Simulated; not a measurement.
**Calculated gradients around a point defect for Si with Sb replacing Si**

Defect: Sb replacing Si, cell charge +1, 54 atoms; a supercell of Si (diamond type, Fd-3m) built from an entry of the Crystallography Open Database (COD), with the ions relaxed around the defect (PBE).

```cif
data_Si53Sb
_symmetry_space_group_name_H-M 'F-43m'
_symmetry_Int_Tables_number 216
_cell_length_a 16.2814
_cell_length_b 16.2814
_cell_length_c 16.2814
_cell_angle_alpha 90.000
_cell_angle_beta 90.000
_cell_angle_gamma 90.000
loop_
_atom_site_label
_atom_site_type_symbol
_atom_site_symmetry_multiplicity
_atom_site_Wyckoff_symbol
_atom_site_fract_x
_atom_site_fract_y
_atom_site_fract_z
Sb Sb 4 d 0.2500 0.7500 0.2500
Si2 Si 48 h 0.4182 0.7489 0.4182
Si5 Si 16 e 0.5832 0.5832 0.4168
Si9 Si 16 e 0.9164 0.4164 0.5836
Si15 Si 24 g 0.7500 0.4162 0.7500
Si28 Si 16 e 0.1598 0.8402 0.1598
Si30 Si 24 f 0.5000 0.8339 0.5000
Si32 Si 48 h 0.5007 0.6669 0.3331
Si41 Si 4 b 0.5000 0.5000 0.5000
Si45 Si 16 e 0.8333 0.3333 0.6667
```

One atom of each set is listed; the run and its k-mesh use a cell of 54 atoms with edges of 11.51, 11.51, 11.51 Å.

Level of theory: DFT, PBE, plane waves and PAW, scalar-relativistic, 420 eV cutoff, Γ-centred 2×2×2 k-points, Fermi–Dirac smearing 0.01 eV, cell charge +1.

C_Q = eQV_zz/h, which is 24.18 MHz for Q = 1 b and V_zz = 10²¹ V/m²; η = (V_xx − V_yy)/V_zz.

Moments used: Q(121Sb) = -543.0 mb. A dash for C_Q marks nuclei without such a moment.

**Question.** What gradients do the nuclei at and around the defect feel?

**Answer.** The run is not spin-polarised.

```json
{"site": "Sb", "atoms alike": "1", "distance (Å)": "0.00", "to the next image (Å)": "11.51", "V_zz (10²¹ V/m²)": "0.00", "η": "–", "C_Q (MHz)": "0"}
{"site": "Si28", "atoms alike": "4", "distance (Å)": "2.54", "to the next image (Å)": "9.55", "V_zz (10²¹ V/m²)": "4.38", "η": "0.00", "C_Q (MHz)": "–"}
{"site": "Si2", "atoms alike": "12", "distance (Å)": "3.87", "to the next image (Å)": "7.64", "V_zz (10²¹ V/m²)": "0.57", "η": "0.39", "C_Q (MHz)": "–"}
{"site": "Si32", "atoms alike": "12", "distance (Å)": "4.51", "to the next image (Å)": "8.02", "V_zz (10²¹ V/m²)": "-0.30", "η": "0.34", "C_Q (MHz)": "–"}
{"site": "Si15", "atoms alike": "6", "distance (Å)": "5.43", "to the next image (Å)": "8.58", "V_zz (10²¹ V/m²)": "-0.13", "η": "0.59", "C_Q (MHz)": "–"}
{"site": "Si30", "atoms alike": "6", "distance (Å)": "5.92", "to the next image (Å)": "5.92", "V_zz (10²¹ V/m²)": "0.021", "η": "0.32", "C_Q (MHz)": "–"}
{"site": "Si5", "atoms alike": "4", "distance (Å)": "6.65", "to the next image (Å)": "6.65", "V_zz (10²¹ V/m²)": "-0.14", "η": "0.00", "C_Q (MHz)": "–"}
{"site": "Si9", "atoms alike": "4", "distance (Å)": "6.65", "to the next image (Å)": "6.65", "V_zz (10²¹ V/m²)": "-0.17", "η": "0.00", "C_Q (MHz)": "–"}
{"site": "Si41", "atoms alike": "1", "distance (Å)": "7.05", "to the next image (Å)": "7.05", "V_zz (10²¹ V/m²)": "0.00", "η": "–", "C_Q (MHz)": "–"}
{"site": "Si45", "atoms alike": "4", "distance (Å)": "7.05", "to the next image (Å)": "7.05", "V_zz (10²¹ V/m²)": "0.014", "η": "0.00", "C_Q (MHz)": "–"}
```

In the pure host every site is cubic and has no gradient, so all of these come from the defect and its images; values under about 0.05 can also be noise of the relaxation.

The impurity has 4 Si at 2.54 Å.

The defect repeats with the cell of 54 atoms, so it feels its images. Si30, Si5, Si9, Si41 and Si45 lie about as near to a second image as to the first, so V_zz and η there (zeros too) aren't those beside a lone defect. The relaxation keeps the site symmetry -43m of the start, so the impurity can't leave its site; a start off the site could end lower. A uniform background compensates the cell's charge. Without spin–orbit coupling (the program notes it for Sb) the gradients can shift by some per cent, and by up to a factor of two as the program warns. With a gap of 0.6 eV on this mesh, small gradients can still move by 0.1 × 10²¹ V/m² or more as the k-mesh gets denser.

Cost: the run behind this (54 atoms in its input) needed 2.9 min of wall time on one thread of Arm Neoverse V1, with a peak memory of 1.8 GiB. Command: `dft run input.yaml --threads 1 --pin off --max-ram 3072MiB --backend cpu --events-out ev --progress --plain --runs-dir out`. The machine was shared, and the program was a development build.
